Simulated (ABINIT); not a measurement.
# CuCl (P6_3mc) in ABINIT: further runs

Aim: see how the results for CuCl move with the level of theory and the settings. Levels: PBEsol, r2SCAN. Tasks: band structure.

Everything below comes from runs of ABINIT 10.8.3 (patched build). Logs are shortened: lines on timing, memory, paths and dates and some standing lists are left out, and cuts for length are marked. The log counts tension as positive stress, the text compression.

**1. The structure**

It takes space group P6_3mc (No. 186, hexagonal). Conventional cell: a = 3.910 Å, b = 3.910 Å, c = 6.420 Å, α = 90.00°, β = 90.00°, γ = 120.00°. Around Cu (site symmetry 3m) lie 4 Cl at 2.38 to 2.47 Å. Cl (site symmetry 3m) has 4 Cu at 2.38 to 2.47 Å as nearest neighbours.

**2. Band structure, PBEsol**

Input file run.abi:

```
# Datasets: ground state, then fixed potential
ndtset 2

# Pseudopotentials
pp_dirpath "./"
pseudos "Cu.GGA_PBE-JTH.xml, Cl.GGA_PBE-JTH.xml"

# Structure
acell 3*1.0 Angstrom
rprim
     3.9100000000     0.0000000000     0.0000000000
    -1.9550000000     3.3861593288     0.0000000000
     0.0000000000     0.0000000000     6.4200000000
ntypat 2
znucl 29 17
natom 4
typat 1 1 2 2
xred
     0.6666666667     0.3333333333     0.5000000000
     0.3333333333     0.6666666667     0.0000000000
     0.6666666667     0.3333333333     0.8850000000
     0.3333333333     0.6666666667     0.3850000000

# Plane-wave basis
ecut 26.0
pawecutdg 48.0
pawxcdev 0

# Exchange and correlation
ixc -116133

# Bands and occupations
occopt 3
tsmear 0.05 eV

# SCF cycle
nstep 100

# Output
iomode 3
prtwf 0
prteig 0
prtebands 0
enunit 1
prtden1 1

# Dataset 1
kptopt1 1
ngkpt1 8 8 4
nshiftk1 1
shiftk1 0.0 0.0 0.0
nband1 32
tolvrs1 1.0e-9

# Dataset 2: bands along G-M-K-G-A-L-H-A
iscf2 -2
getden2 1
nband2 38
nbdbuf2 4
tolwfr2 1.0e-11
kptopt2 -7
ndivsm2 8
prteig2 1
prtvol2 -3
kptbounds2
     0.0000000000     0.0000000000     0.0000000000
     0.5000000000     0.0000000000     0.0000000000
     0.3333333333     0.3333333333     0.0000000000
     0.0000000000     0.0000000000     0.0000000000
     0.0000000000     0.0000000000     0.5000000000
     0.5000000000     0.0000000000     0.5000000000
     0.3333333333     0.3333333333     0.5000000000
     0.0000000000     0.0000000000     0.5000000000
```

Potentials or basis: JTH PAW PBE v2.0.

Run with:

```
abinit run.abi > log 2>&1
```

run.abo:

```text
.Version 10.8.3 of ABINIT
 DATASET    1 : space group P6_3 m c (#186); Bravais hP (primitive hexag.)
================================================================================
 Values of the parameters that define the memory need for DATASET  1.
     intxc =       0    ionmov =       0      iscf =      17    lmnmax =      18
     lnmax =       6     mgfft =      60  mpssoang =       3    mqgrid =    3784
     natom =       4  nloc_mem =       2    nspden =       1   nspinor =       1
    nsppol =       1      nsym =      12    n1xccc =       1    ntypat =       2
    occopt =       3   xclevel =       2
       mpw =        3660          nfft =       77760          nkpt =          30
 PAW method is used; the additional fine FFT grid is defined by:
   mgfftf=        80    nfftf =    184320
================================================================================
================================================================================

 DATASET    2 : space group P6_3 m c (#186); Bravais hP (primitive hexag.)
================================================================================
 Values of the parameters that define the memory need for DATASET  2.
     intxc =       0    ionmov =       0      iscf =      -2    lmnmax =      18
     lnmax =       6     mgfft =      60  mpssoang =       3    mqgrid =    3784
     natom =       4  nloc_mem =       2    nspden =       1   nspinor =       1
    nsppol =       1      nsym =      12    n1xccc =       1    ntypat =       2
    occopt =       3   xclevel =       2
       mpw =        3676          nfft =       77760          nkpt =          93
 PAW method is used; the additional fine FFT grid is defined by:
   mgfftf=        80    nfftf =    184320
================================================================================
================================================================================

--------------------------------------------------------------------------------
------------- Echo of variables that govern the present computation ------------
--------------------------------------------------------------------------------
 -outvars: echo values of preprocessed input variables --------
            acell      1.8897261259E+00  1.8897261259E+00  1.8897261259E+00 Bohr
              amu      6.35460000E+01  3.54527000E+01
             ecut      2.60000000E+01 Hartree
           enunit           1
           getden1          0
           getden2          1
             iscf1         17
             iscf2         -2
              ixc     -116133
           jdtset        1    2
           kptopt1          1
           kptopt2         -7
         kptrlatt        8    0    0      0    8    0      0    0    4
          kptrlen1     4.85281669E+01
          kptrlen2     3.00000000E+01
            natom           4
            nband1         32
            nband2         38
           nbdbuf1          0
           nbdbuf2          4
           ndtset           2
           ndivsm1          0
           ndivsm2          8
            ngfft          36      36      60
          ngfftdg          48      48      80
             nkpt1         30
             nkpt2         93
            nstep         100
             nsym          12
           ntypat           2
           occopt           3
        pawecutdg      4.80000000E+01 Hartree
         pawxcdev           0
        prtebands           0
           prteig1          0
           prteig2          1
           prtvol1          0
           prtvol2         -3
            prtwf           0
            rprim      3.9100000000E+00  0.0000000000E+00  0.0000000000E+00
                      -1.9550000000E+00  3.3861593288E+00  0.0000000000E+00
[... 286 lines left out ...]
 -2.3854E+00 -2.3854E+00 -4.9127E-01 -4.7758E-01 -1.0602E-01 -5.3439E-02
 -5.3439E-02 -5.1340E-02 -5.1340E-02 -4.4372E-02  6.9408E-02  6.9408E-02
  7.5940E-02  7.5940E-02  7.8421E-02  1.0612E-01  1.0612E-01  1.1352E-01
  1.2182E-01  1.2182E-01  1.3406E-01  2.1115E-01  3.5600E-01  3.6129E-01
[... 1184 lines left out ...]
  5.4281E-01  5.4344E-01
 Non-SCF case, kpt   93 (  0.00000  0.00000  0.50000), residuals and eigenvalues=
  5.87E-12  7.45E-12  5.51E-12  6.58E-12  4.72E-12  5.78E-12  9.01E-12  9.52E-12
  1.55E-12  5.69E-12  2.11E-12  7.82E-12  5.16E-12  7.37E-12  1.85E-12  3.86E-12
  3.33E-12  2.72E-12  3.20E-12  5.78E-12  2.50E-12  7.42E-12  3.59E-12  7.16E-12
  2.04E-12  6.51E-12  3.54E-12  4.18E-12  1.08E-12  7.41E-12  3.64E-12  6.77E-12
  4.64E-12  6.99E-12  4.78E-11  2.84E-10  9.31E-05  1.76E-03
 -3.9444E+00 -3.9444E+00 -2.3855E+00 -2.3855E+00 -2.3855E+00 -2.3855E+00
 -2.3854E+00 -2.3854E+00 -4.8464E-01 -4.8464E-01 -7.9701E-02 -7.9701E-02
 -5.2502E-02 -5.2502E-02 -5.2502E-02 -5.2502E-02  7.3172E-02  7.3172E-02
  7.3172E-02  7.3172E-02  9.3428E-02  9.3428E-02  1.1343E-01  1.1343E-01
  1.1343E-01  1.1343E-01  1.9278E-01  1.9278E-01  3.2726E-01  3.2726E-01
  3.7112E-01  3.7112E-01  3.7112E-01  3.7112E-01  5.4345E-01  5.4345E-01
  5.4378E-01  5.4539E-01

--- !ResultsGS
iteration_state: {dtset: 2, }
comment   : Summary of ground state results
lattice_vectors:
- [  7.3888292,   0.0000000,   0.0000000, ]
- [ -3.6944146,   6.3989138,   0.0000000, ]
- [  0.0000000,   0.0000000,  12.1320417, ]
lattice_lengths: [   7.38883,    7.38883,   12.13204, ]
lattice_angles: [ 90.000,  90.000, 120.000, ] # degrees, (23, 13, 12)
lattice_volume:   5.7360876E+02
convergence: {deltae:  0.000E+00, res2:  0.000E+00, residm:  9.998E-12, diffor:  0.000E+00, }
etotal    :  -4.25937191E+02
entropy   :   0.00000000E+00
fermie    :   1.29571997E-01
cartesian_stress_tensor: null
pressure_GPa: null
xred      :
- [  6.6667E-01,   3.3333E-01,   5.0000E-01, Cu]
- [  3.3333E-01,   6.6667E-01,   0.0000E+00, Cu]
- [  6.6667E-01,   3.3333E-01,   8.8500E-01, Cl]
- [  3.3333E-01,   6.6667E-01,   3.8500E-01, Cl]
cartesian_forces: null
force_length_stats: {min: null, max: null, mean: null, }
...

 Integrated electronic density in atomic spheres:
 ------------------------------------------------
 Atom  Sphere_radius  Integrated_density
    1        2.00090         17.33183935
    2        2.00090         17.33183935
    3        1.80365          4.31230034
    4        1.80365          4.31230034

================================================================================

 ----iterations are completed or convergence reached----

 Mean square residual over all n,k,spin=   59.165E-13; max=  99.976E-13
 reduced coordinates (array xred) for    4 atoms
       0.666666666667      0.333333333333      0.500000000000
       0.333333333333      0.666666666667      0.000000000000
       0.666666666667      0.333333333333      0.885000000000
       0.333333333333      0.666666666667      0.385000000000

 cartesian coordinates (angstrom) at end:
    1      1.95500000000000     1.12871977626667     3.21000000000000
    2      0.00000000000000     2.25743955253333     0.00000000000000
    3      1.95500000000000     1.12871977626667     5.68170000000000
    4      0.00000000000000     2.25743955253333     2.47170000000000
 length scales=  1.889726125908  1.889726125908  1.889726125908 bohr
              =  1.000000000000  1.000000000000  1.000000000000 angstroms
 Eigenvalues (   eV  ) for nkpt=  93  k points:
 kpt#   1, nband= 38, wtk=  1.00000, kpt=  0.0000  0.0000  0.0000 (reduced coord)
-107.33266 -107.33264  -64.91220  -64.91220  -64.91214  -64.91214  -64.90905  -64.90872
 -13.36820  -12.99548   -2.88490   -1.45415   -1.45415   -1.39703   -1.39703   -1.20743
   1.88869    1.88869    2.06642    2.06642    2.13395    2.88766    2.88766    3.08890
   3.31478    3.31478    3.64797    5.74562    9.68713    9.83114    9.83114   10.02171
  10.76271   10.76271   13.19626   13.19626   14.48123   14.98590
 kpt#   2, nband= 38, wtk=  1.00000, kpt=  0.0333  0.0000  0.0000 (reduced coord)
-107.33266 -107.33264  -64.91220  -64.91220  -64.91214  -64.91214  -64.90905  -64.90872
 -13.36468  -12.99362   -2.87802   -1.47053   -1.45656   -1.41473   -1.39544   -1.20714
   1.88536    1.88801    2.06294    2.06716    2.13590    2.87161    2.88085    3.08454
   3.26934    3.30939    3.71898    5.78376    9.67400    9.77560    9.85049   10.05212
  10.72994   10.78546   13.09025   13.16781   14.62511   15.02630
 kpt#   3, nband= 38, wtk=  1.00000, kpt=  0.0667  0.0000  0.0000 (reduced coord)
-107.33265 -107.33264  -64.91221  -64.91220  -64.91215  -64.91214  -64.90904  -64.90872
 -13.35424  -12.98812   -2.85755   -1.51978   -1.46487   -1.46301   -1.39141   -1.20646
   1.87558    1.88624    2.05344    2.06928    2.14097    2.82570    2.86088    3.07102
   3.18575    3.29338    3.87857    5.89310    9.58010    9.70067    9.90701   10.11505
[... 527 lines left out ...]
   3.06481    3.06481    5.36817    5.36817    8.83923    8.83923   10.06618   10.06618
  10.17621   10.17621   14.57308   14.57431   14.71824   14.71921
 kpt#  92, nband= 38, wtk=  1.00000, kpt=  0.0185  0.0185  0.5000 (reduced coord)
-107.33265 -107.33265  -64.91217  -64.91217  -64.91217  -64.91217  -64.90888  -64.90888
 -13.18513  -13.18513   -2.17190   -2.17190   -1.43544   -1.43544   -1.42905   -1.42905
   1.99008    1.99008    1.99087    1.99087    2.54246    2.54246    3.07032    3.07032
   3.08115    3.08115    5.27760    5.27760    8.88823    8.88823   10.08996   10.08996
  10.11791   10.11791   14.71147   14.71846   14.77068   14.78785
 kpt#  93, nband= 38, wtk=  1.00000, kpt=  0.0000  0.0000  0.5000 (reduced coord)
-107.33265 -107.33265  -64.91217  -64.91217  -64.91217  -64.91217  -64.90888  -64.90888
 -13.18768  -13.18768   -2.16879   -2.16879   -1.42866   -1.42866   -1.42866   -1.42866
   1.99111    1.99111    1.99111    1.99111    2.54230    2.54230    3.08663    3.08663
   3.08663    3.08663    5.24589    5.24589    8.90509    8.90509   10.09856   10.09856
  10.09856   10.09856   14.78810   14.78810   14.79713   14.84087

== END DATASET(S) ==============================================================
================================================================================

 -outvars: echo values of variables after computation  --------
            acell      1.8897261259E+00  1.8897261259E+00  1.8897261259E+00 Bohr
           etotal1    -4.2593719122E+02
            fcart1    -0.0000000000E+00 -0.0000000000E+00  4.0122786630E-04
                      -0.0000000000E+00 -0.0000000000E+00  4.0122786630E-04
                      -1.8221054836E-29 -1.0519930914E-29 -4.0122786630E-04
                       1.8221054836E-29  1.0519930914E-29 -4.0122786630E-04
            rprim      3.9100000000E+00  0.0000000000E+00  0.0000000000E+00
                      -1.9550000000E+00  3.3861593288E+00  0.0000000000E+00
                       0.0000000000E+00  0.0000000000E+00  6.4200000000E+00
           strten1     1.9732349683E-04  1.9732349681E-04  2.0407745019E-04
                       0.0000000000E+00  0.0000000000E+00  0.0000000000E+00
           xangst      1.9550000000E+00  1.1287197763E+00  3.2100000000E+00
                       4.4008163196E-16  2.2574395525E+00  0.0000000000E+00
                       1.9550000000E+00  1.1287197763E+00  5.6817000000E+00
                       4.4008163196E-16  2.2574395525E+00  2.4717000000E+00
             xred      6.6666666667E-01  3.3333333333E-01  5.0000000000E-01
                       3.3333333333E-01  6.6666666667E-01  0.0000000000E+00
                       6.6666666667E-01  3.3333333333E-01  8.8500000000E-01
                       3.3333333333E-01  6.6666666667E-01  3.8500000000E-01
 Calculation completed.
```

It took 7.7 min on 1 thread of Arm Neoverse V2, shared host; peak memory 0.33 GiB.

Results:

- Free energy: -11590.3414 eV
- Pressure: -5.9 GPa
- Largest force: 0.021 eV/Å
- Band gap on the k mesh: 0.33 eV, direct
- Band gap along the path: 0.33 eV, direct
- Valence electrons inside the program's atomic spheres: Cu 17.33; Cl 4.31

Forces in eV/Å, atoms in the order of the input:
```
Cu   0.000  0.000  0.021
Cu   0.000  0.000  0.021
Cl   0.000  0.000 -0.021
Cl   0.000  0.000 -0.021
```

Levels at the corners of the path, in eV from the valence-band top:
```tsv
point	band 22	band 23	band 24	band 25	band 26	band 27	band 28	band 29	band 30	band 31
Γ	-0.43	-0.43	-0.23	0.00	0.00	0.33	2.43	6.37	6.52	6.52
M	-1.18	-1.00	-1.00	-0.58	-0.57	3.11	3.79	4.63	5.44	7.14
K	-0.98	-0.98	-0.98	-0.78	-0.78	4.36	4.36	4.58	6.30	6.76
Γ	-0.43	-0.43	-0.23	0.00	0.00	0.33	2.43	6.37	6.52	6.52
A	-0.77	-0.23	-0.23	-0.23	-0.23	1.93	1.93	5.59	5.59	6.78
L	-1.26	-0.80	-0.80	-0.77	-0.77	3.16	3.16	5.04	5.04	7.10
H	-1.07	-1.06	-1.06	-0.75	-0.75	4.11	4.11	5.58	5.58	5.77
A	-0.77	-0.23	-0.23	-0.23	-0.23	1.93	1.93	5.59	5.59	6.78
```

Caveat: the PAW data sets were made with another functional, which shifts forces and pressure a little.

**3. Band structure, r2SCAN**

Edit run.abi of step 2 so:

```diff
@@ -24,8 +24,9 @@
 # Plane-wave basis
-ecut 26.0
-pawecutdg 48.0
-pawxcdev 0
+ecut 31.0
+pawecutdg 53.0
 
 # Exchange and correlation
-ixc -116133
+ixc -497498
+usekden 1
+pawxcdev 0
 
@@ -45,2 +46,3 @@
 prtden1 1
+prtkden1 1
 
@@ -48,3 +50,3 @@
 kptopt1 1
-ngkpt1 8 8 4
+ngkpt1 7 7 3
 nshiftk1 1
@@ -52,3 +54,3 @@
 nband1 32
-tolvrs1 1.0e-9
+tolvrs1 1.0e-7
 
@@ -57,2 +59,3 @@
 getden2 1
+getkden2 1
 nband2 38
@@ -61,5 +64,4 @@
 kptopt2 -7
-ndivsm2 8
+ndivsm2 6
 prteig2 1
-prtvol2 -3
 kptbounds2
```

Potentials or basis: JTH PAW PBE v2.0.

Run with:

```
abinit run.abi > log 2>&1
```

Wall time 17 min (1 thread of Arm Neoverse V2, shared host); peak memory 0.35 GiB.

It converged, with:

- Free energy: -11194.9946 eV
- Pressure: -4.3 GPa
- Largest force: 0.053 eV/Å
- Band gap on the k mesh: 0.76 eV, direct
- Band gap along the path: 0.76 eV, direct
- Valence electrons inside the program's atomic spheres: Cu 17.36; Cl 4.34

Forces on the atoms (eV/Å):
```
Cu   0.000  0.000  0.053
Cu   0.000  0.000  0.053
Cl   0.000  0.000 -0.053
Cl   0.000  0.000 -0.053
```

Stress tensor (GPa, compression positive):
```
-4.13  0.00  0.00
 0.00 -4.13  0.00
 0.00  0.00 -4.65
```

Levels at the corners of the path, in eV from the valence-band top:
| point | band 24 | band 25 | band 26 | band 27 | band 28 | band 29 |
| --- | --- | --- | --- | --- | --- | --- |
| Γ | -0.22 | 0.00 | 0.00 | 0.76 | 2.91 | 6.79 |
| M | -0.98 | -0.56 | -0.56 | 3.57 | 4.19 | 4.96 |
| K | -0.95 | -0.76 | -0.76 | 4.85 | 4.85 | 4.86 |
| Γ | -0.22 | 0.00 | 0.00 | 0.76 | 2.91 | 6.79 |
| A | -0.22 | -0.22 | -0.22 | 2.36 | 2.36 | 6.05 |
| L | -0.78 | -0.76 | -0.76 | 3.57 | 3.57 | 5.48 |
| H | -1.03 | -0.74 | -0.74 | 4.60 | 4.60 | 5.88 |
| A | -0.22 | -0.22 | -0.22 | 2.36 | 2.36 | 6.05 |

Caveat: totals of a meta-GGA on PAW files have another zero than those of a GGA; the PAW data sets were made with another functional, which shifts forces and pressure a little.
